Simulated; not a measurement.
A plane-wave DFT run (scalar-relativistic PAW potentials unless the input names others): input and command.

```yaml
crystal:
  lattice:
    - [4.2717752132, 0.0, 0.0]
    - [-2.1358876066, 3.6994658539, 0.0]
    - [0.0, 0.0, 9.6470416181]
  atoms:
    - { symbol: Hg, position: [0.2528444497, 0.0, 0.6666666667] }
    - { symbol: Hg, position: [0.7471555503, 0.7471555503, 0.0] }
    - { symbol: Hg, position: [0.0, 0.2528444497, 0.3333333333] }
    - { symbol: S, position: [0.5292937631, 0.0, 0.1666666667] }
    - { symbol: S, position: [0.4707062369, 0.4707062369, 0.5] }
    - { symbol: S, position: [0.0, 0.5292937631, 0.8333333333] }
basis:
  ecutwfc: 500
kpoints:
  mp-grid: { grid: [6, 6, 4] }
hamiltonian:
  xc: r2scan
scf:
  occupations: { method: gaussian, width: 0.02 }
  max_iter: 50
output:
  forces: true
  eigenvalues: true
  stress: true
relax:
  adjacent_minimum: "off"
  f_tol: 0.01
  max_steps: 80
  cell: { stress_tol: 0.05 }
```

```bash
dft run input.yaml --threads 4 --pin off --max-ram 10240MiB --backend cpu --events-out ev --progress --plain --runs-dir out
```

Problem. What will the program do with this input?

Solution. The program refuses it, because of a misspelt key (the key kpoints.mp_grid typed as mp-grid). With the key spelt rightly it is accepted.

Abridged log:
```
Error: YAML parse error: error: line 16 column 3: unknown field `mp-grid`, expected one of mp_grid, list, band_path, initial_grid, further_shifts
  --> <input>:16:3
   |
14 |   ecutwfc: 500
15 | kpoints:
16 |   mp-grid: { grid: [6, 6, 4] }
   |   ^ unknown field `mp-grid`, expected one of mp_grid, list, band_path, initial_grid, further_shifts
17 | hamiltonian:
18 |   xc: r2scan
   |
```